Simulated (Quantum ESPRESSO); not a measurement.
The system is BaO.

```
CELL_PARAMETERS angstrom
0.00000 2.75000 2.75000
2.75000 0.00000 2.75000
2.75000 2.75000 0.00000
ATOMIC_POSITIONS crystal
Ba 0.00000 0.00000 0.00000
O 0.50000 0.50000 0.50000
```

Base run:

* Program: Quantum ESPRESSO 7.5
* Functional: AM05
* Potentials or basis: PseudoDojo 0.4.1 SR PBE standard
* Cutoff: 1143 eV
* Density cutoff: 4572 eV
* k mesh: 6 × 6 × 6, shifted
* Occupations: fermi-dirac, width 0.05 eV
* Spin: no spin polarisation

Its results: pressure 1.4 GPa; electronic dielectric tensor (diagonal) 4.30.

Task: After a change of settings the same cell gave: pressure 7.2 GPa; electronic dielectric tensor (diagonal) 4.11. Which change was it?
A. functional from AM05 to WC
B. functional from AM05 to PBEsol; potentials or basis from PseudoDojo 0.4.1 SR PBE standard to PseudoDojo 0.4.1 SR PBEsol standard
C. functional from AM05 to BLYP
D. functional from AM05 to LDA; potentials or basis from PseudoDojo 0.4.1 SR PBE standard to PseudoDojo 0.4.1 SR LDA standard

Result: C.

BLYP binds less tightly than AM05, so the same cell stands under more pressure.

Caveats: the potentials were made for another functional, which shifts forces and pressure; this release of the barium file is off; the cell is more than 3 GPa from zero pressure, which shifts response properties (some runs).

Runs at the PBE level aren't shown here.

Run times: 5 timed runs behind this (inputs of 2 atoms) took 2.5 to 3.7 min of wall time each (median 2.9 min), on one thread of AMD EPYC 7R43 (Zen 3). The hosts were shared, so the times are rough.
